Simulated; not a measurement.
# CuO (Tenorite) (C2/c): notebook

The runs below take CuO (Tenorite) through single point, with PBE.

Everything below comes from runs of the program. Logs are shortened: lines on timing, memory, paths and dates and some standing lists are left out, and cuts for length are marked.

### Step 1. Starting point

Symmetry: C2/c, No. 15, monoclinic system. Conventional cell: a = 4.684 Å, b = 3.423 Å, c = 5.129 Å, α = 90.00°, β = 99.54°, γ = 90.00°. Cu (site symmetry -1) is surrounded by 4 O at 1.95 to 1.96 Å. O (site symmetry 2) has 4 Cu at 1.95 to 1.96 Å as nearest neighbours.

### Step 2. Single point, PBE

input.yaml reads:

```yaml
crystal:
  lattice:
    - [2.34185, -1.7113, 0.0]
    - [2.34185, 1.7113, 0.0]
    - [-0.8500274268, 0.0, 5.0578693947]
  atoms:
    - { symbol: Cu, position: [0.5, 0.0, 0.5] }
    - { symbol: Cu, position: [0.0, 0.5, 0.0] }
    - { symbol: O, position: [0.4184, 0.5816, 0.75] }
    - { symbol: O, position: [0.5816, 0.4184, 0.25] }
hamiltonian:
  xc: pbe
  pseudopotentials: { kind: paw }
kpoints:
  mp_grid: { grid: [10, 10, 5] }
scf:
  occupations: { method: gaussian, width: 0.021 }
output:
  forces: true
  stress: true
  eigenvalues: true
```

Potentials or basis: built-in PAW.

On the command line:

```
$ dft run input.yaml --threads 2 --pin off --max-ram 5632MiB --backend cpu --events-out ev --progress --plain --runs-dir out
```

The program printed:

```text
Warning: RAYON_NUM_THREADS=2 ignored (pool sized by the plan → 2); use --threads N
Engine: dft, x86_64-unknown-linux-gnu
Pseudopotentials: kind: paw
Pseudopotential: Cu, paw, valence charge 19, recommended cutoff 420 eV (normal), Cu.paw
Pseudopotential: O, paw, valence charge 6, recommended cutoff 420 eV (normal), O.paw
Functional definition: PBE
  parameter kappa = 0.804
  parameter beta = 0.06672455060314922
  exchange = pbe_x(kappa = kappa, mu = beta*pi^2/3)
  correlation = pbe_c(beta = beta)
Crystal: 4 atoms, lattice volume = 40.540 Å³
Basis set: ecut = 420 eV, 787 PW (Γ), exchange–correlation on 40×40×72 points (8 copies of the dense FFT grid, shifted against one another)
Bands: 30, of which v1, the nominal top of the filled ones, is band 25 counted from 1 (24 counted from 0)
Symmetry: 4 space group operations
Space group: C2/c (ITA 15), of the structure as read, at distance tolerance 3.4e-5 Å
k-points: 141 of 500
Non-local potential: Cu, projectors of the file, l = 0: 3, l = 1: 2, l = 2: 3, l = 3: 1
Non-local potential: O, projectors of the file, l = 0: 2, l = 1: 2, l = 2: 1
PAW form: soft (Blöchl's): semilocal exchange-correlation on the pseudo side does not see the compensation charge
PAW one-centre angular grid: Cu, 590 points (default); XC on 64 Gauss nodes
PAW one-centre angular grid: O, 110 points (default); XC on 64 Gauss nodes
Initial density: superposition of atomic densities (neutral atoms: chi_scale 0, normalization atom), corrected by the library's trained network
Initial wavefunctions: pseudopotential atomic-orbital guess
Functional: x = pbe(κ = 0.804, μ = 0.2195149727645171), c = pbe(β = 0.06672455060314922)
SCF iter   1: F=—  HF=-14382.350785 eV  |F-HF|=—  |Δ(HF+E_count)|=         —  Δρ=5.19e-3  dr2=2.67e-3  ethr=1.77e-3  ⟨swp⟩=5.3  Hψ=14980  notcnv=0
preconditioner: auto → Kerker (q_TF=auto, 2.825 Å⁻¹)  [metal: Δε(μ)=0.008 eV  Ē_g=11.246 eV  σ=0.021 eV  W_gap=0.20  n_scr=20 (ndim 8)  ℏωp=34.0 eV  f_vac=0.000  D(μ)=2.13/eV (n_scr^D=20)]
SCF iter   2: F=—  HF=-14382.350154 eV  |F-HF|=—  |Δ(HF+E_count)|=   6.32e-4  Δρ=2.55e-3  dr2=7.97e-4  ethr=5.33e-6  ⟨swp⟩=2.0  Hψ=8093  notcnv=0  defer=4
SCF iter   3: F=—  HF=-14382.349963 eV  |F-HF|=—  |Δ(HF+E_count)|=   1.90e-4  Δρ=3.88e-4  dr2=4.75e-5  ethr=1.59e-6  ⟨swp⟩=2.9  Hψ=6333  notcnv=0  defer=4
SCF iter   4: F=—  HF=-14382.349979 eV  |F-HF|=—  |Δ(HF+E_count)|=   1.62e-5  Δρ=1.43e-4  dr2=6.95e-6  ethr=9.49e-8  ⟨swp⟩=2.1  Hψ=6510  notcnv=0  defer=4
SCF iter   5: F=—  HF=-14382.349980 eV  |F-HF|=—  |Δ(HF+E_count)|=   9.88e-7  Δρ=7.14e-5  dr2=1.21e-6  ethr=1.39e-8  ⟨swp⟩=2.4  Hψ=6513  notcnv=0  defer=4
SCF iter   6: F=—  HF=-14382.349980 eV  |F-HF|=—  |Δ(HF+E_count)|=   2.70e-8  Δρ=3.63e-5  dr2=3.65e-7  ethr=2.41e-9  ⟨swp⟩=2.0  Hψ=7472  notcnv=0  defer=4
SCF iter   7: F=-14382.349980 eV  HF=-14382.349980 eV  |F-HF|=1.10e-8  |Δ(HF+E_count)|=   7.23e-8  Δρ=8.58e-6  dr2=2.79e-8  ethr=2.00e-10  ⟨swp⟩=5.2  Hψ=16883  notcnv=0
SCF 1 converged in 7 iterations: F = -14382.349980 eV  dr2 = 2.79e-8
SCF converged after 7 iterations
Free energy (F): -14382.349980 eV
Harris-Foulkes:  -14382.349980 eV  (|F-HF|=1.10e-8)
Internal energy: -14382.349416 eV  (E = F + TS)
E sigma→0 (E₀):  -14382.349698 eV
Entropy (-TS):   -0.000565 eV (-0.141 meV/atom)
Fermi energy:    12.249056 eV
--- Per-component energies (eV) ---
  E_band       = -854.288503
  E_kinetic    = 943.174233
  E_local      = -9663.214411  (includes V_loc(G=0)·N_el)
  E_nonlocal   = 879.139738
  E_hartree    = 4186.596683
  E_xc         = -323.943627
  E_vxc        = -415.866565  (∫ρ·V_xc dr)
  E_paw        = -3639.779669  (= ΣΔE_a)
  E_vpaw       = -970.706207  (= ΣTr[D̂ρ^β])
  E_aug_tail   = 0.005569  (compensation charges beyond the density's cutoff)
  E_ewald      = -6764.327933
  E_smearing   = -0.000565  (= −TS)
  E_closure    = -0.000000  (closes the sum)
  Σ components = -14382.349980   (vs F -14382.349980, Δ=0.00e0)
--- Forces (eV/Å), atoms counted from 1 ---
  atom   1  Cu    -0.00000000     0.00000000     0.00000000
  atom   2  Cu     0.00000000     0.00000000    -0.00000000
  atom   3  O      0.00000000    -0.26171434    -0.00000000
  atom   4  O      0.00000000     0.26171434     0.00000000
  max |Σ_I F_I| component: 1.89e-29 eV/Å
--- Stress (GPa, compression-positive) ---
        5.461182      -0.000000      -1.286504
       -0.000000       6.902830       0.000000
       -1.286507       0.000000       4.690309
  P = ⅓ Tr σ = 5.6848 GPa (56.848 kbar)
--- Band table (eV; the first three rows and the last of 141) ---
  k-point 0: bands = ["-100.3353", "-100.3347", "-57.8702", "-57.8699", "-57.8380", "-57.8293", "-57.4242", "-57.4237", "-7.7321", "-6.3954", "4.0446", "6.6589", "7.0571", "8.9308", "9.1071", "9.1149", "9.1798", "9.2717", "9.5458", "9.6354", "9.8692", "10.0358", "10.0952", "10.5895", "12.4589", "13.1958", "13.9431", "18.2475", "20.3784", "25.5750"]
  k-point 1: bands = ["-100.3353", "-100.3348", "-57.8701", "-57.8699", "-57.8372", "-57.8302", "-57.4242", "-57.4237", "-7.6243", "-6.5489", "4.4250", "6.7401", "7.0870", "8.3180", "8.5874", "8.6476", "9.2914", "9.4772", "9.7343", "9.7491", "9.9676", "10.1564", "10.3383", "10.4846", "12.4272", "13.0402", "14.4763", "17.6934", "21.2136", "25.6164"]
  k-point 2: bands = ["-100.3351", "-100.3349", "-57.8700", "-57.8700", "-57.8350", "-57.8324", "-57.4241", "-57.4239", "-7.3260", "-6.9189", "5.4521", "6.8418", "6.9460", "7.1361", "8.2110", "8.2702", "9.4501", "9.5434", "9.8128", "9.8807", "9.9389", "10.1522", "10.6085", "10.7213", "12.3981", "12.6699", "15.5810", "16.7065", "22.9210", "24.8660"]
  k-point 140: bands = ["-100.3337", "-100.3336", "-57.8833", "-57.8820", "-57.8342", "-57.8323", "-57.4328", "-57.4319", "-6.3280", "-6.2171", "5.3731", "5.8829", "6.5761", "6.6610", "7.0366", "7.4254", "9.4064", "9.6974", "9.9888", "10.0085", "10.5131", "10.5246", "10.9112", "11.0054", "11.5646", "12.2136", "16.8653", "18.0357", "20.8826", "21.5766"]
```

It took 9 s on 2 threads of Intel Xeon at 2.50GHz (Skylake/Cascade Lake), shared host; peak memory 0.43 GiB.

What came out:

```
Free energy            : -14382.3500 eV
Pressure               : 5.7 GPa
Largest force          : 0.262 eV/Å
Band gap on the k mesh : none (metal or under the smearing width)
```

Forces on the atoms (eV/Å):
```
Cu   0.000  0.000  0.000
Cu   0.000  0.000  0.000
O    0.000 -0.262  0.000
O    0.000  0.262  0.000
```

Caveat: the pressure holds a Pulay correction of +0.7 GPa for the finite cutoff; the run has no spin polarisation; semilocal functionals often make such compounds metallic where correlation or magnetic order opens a gap, which also shifts bond lengths.

### Step 3. Single point, PBE

Edit input.yaml of step 2 so:

```diff
@@ -16,3 +16,3 @@
 scf:
-  occupations: { method: gaussian, width: 0.021 }
+  occupations: { method: gaussian, width: 0.022 }
 output:
@@ -21 +21,5 @@
   eigenvalues: true
+  write_density: true
+  write_potential: true
+  elf: true
+  volumetric_format: npy
```

Potentials or basis: built-in PAW.

On the command line:

```
$ dft run input.yaml --threads 2 --pin off --max-ram 5632MiB --backend cpu --events-out ev --progress --plain --runs-dir out
```

Run time: 11 s. Hardware: 2 threads of Intel Xeon at 2.50GHz (Skylake/Cascade Lake), shared host; peak memory 0.44 GiB.

Results (log left out):

```yaml
Free_energy: -14382.3500 eV
Pressure: 5.7 GPa
Largest_force: 0.262 eV/Å
Band_gap_on_the_k_mesh: none (metal or under the smearing width)
```

Forces in eV/Å, atoms in the order of the input:
```
Cu   0.000  0.000  0.000
Cu   0.000  0.000  0.000
O    0.000 -0.262  0.000
O    0.000  0.262  0.000
```

Stress tensor (GPa, compression positive):
```
 5.46  0.00 -1.28
 0.00  6.90  0.00
-1.28  0.00  4.69
```

Levels at points of the mesh, in eV from the Fermi level:
| k point | band 23 | band 24 | band 25 | band 26 | band 27 | band 28 |
| --- | --- | --- | --- | --- | --- | --- |
| (0.00, 0.00, 0.00) | -2.15 | -1.66 | 0.21 | 0.95 | 1.69 | 6.00 |
| (0.00, -0.50, 0.00) | -1.51 | -1.41 | 0.01 | 0.26 | 4.83 | 6.27 |
| (-0.50, -0.50, 0.00) | -1.65 | -1.21 | -0.66 | 1.07 | 3.31 | 7.07 |

Caveat: the pressure holds a Pulay correction of +0.7 GPa for the finite cutoff; the run has no spin polarisation; semilocal functionals often make such compounds metallic where correlation or magnetic order opens a gap, which also shifts bond lengths. With open d or f shells a metallic result of PBE can be an artefact of self-interaction; +U or a hybrid may open a gap.
